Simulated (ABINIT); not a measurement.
# CuO in ABINIT: convergence with k mesh

Input of the first run (k mesh 1 × 1 × 1); the others differ in this setting and in those tied to it:

Contents of run.abi:

```
# Pseudopotentials
pp_dirpath "./"
pseudos "Cu.upf, O.upf"

# Structure
acell 2.9932678576 2.9932678576 5.18449201 Angstrom
rprim
     0.0000000000    -0.7071067812    -0.7071067812
    -0.7071067812     0.0000000000    -0.7071067812
     0.4082482905     0.4082482905    -0.8164965809
ntypat 2
znucl 29 8
natom 4
typat 1 1 2 2
xred
     0.5053520000     0.4767290000     0.4906780000
     0.0255380000     0.9673820000     0.9850540000
     0.7468690000     0.7720510000     0.7607630000
     0.2676860000     0.2706830000     0.2606420000
chkprim 0
chksymtnons 0
tolsym 1.0e-6

# Plane-wave basis
ecut 52.0

# k points
kptopt 1
ngkpt 1 1 1
nshiftk 1
shiftk 0.0 0.0 0.0

# Exchange and correlation
ixc -106131

# Bands and occupations
nband 30
occopt 4
tsmear 0.05 eV

# SCF cycle
nstep 100
tolvrs 1.0e-10

# Output
iomode 3
prtwf 0
prtden 0
prteig 0
prtebands 0
enunit 1
prtvol 2
```

Potentials or basis: PseudoDojo NC SR PBE v0.5 stringent.

Launch:

```sh
$ abinit run.abi > log 2>&1
```

The cell isn't the ideal one: atoms moved 0.2 Å in one direction.

The cell comes from a database or a generator and needn't be the stable form of this composition.

Hardware: Arm Neoverse V2 (shared host).

```tsv
k mesh	energy less the tightest run (meV/atom)	pressure (GPa)	largest force (eV/Å)	SCF cycles	CPU time (s)
1 × 1 × 1	1586.20	21.09	2.373	26	6.9
2 × 2 × 1	127.85	12.97	2.015	20	25
3 × 3 × 2	31.94	14.15	1.280	21	100
4 × 4 × 2	-13.03	13.34	1.345	22	140
4 × 4 × 3	-19.53	13.19	1.367	19	200
5 × 5 × 3	-6.31	13.55	1.287	20	300
6 × 6 × 4	9.39	13.84	1.222	20	550
8 × 8 × 4	0.00	13.50	1.374	18	870
```

Not settled before the last step: the energy (to 1 meV/atom), the pressure (to 0.1 GPa), the largest force (to 0.005 eV/Å). Meshes of other sizes hit other points, so gaps and Fermi surfaces needn't settle smoothly. The tightest run that finished is the yardstick and may itself not be fully converged.

Caveat, for the tightest run too: the potentials were made for another functional, which shifts forces and pressure; the run has no spin polarisation; semilocal functionals often make such compounds metallic where correlation or magnetic order opens a gap, which also shifts bond lengths.
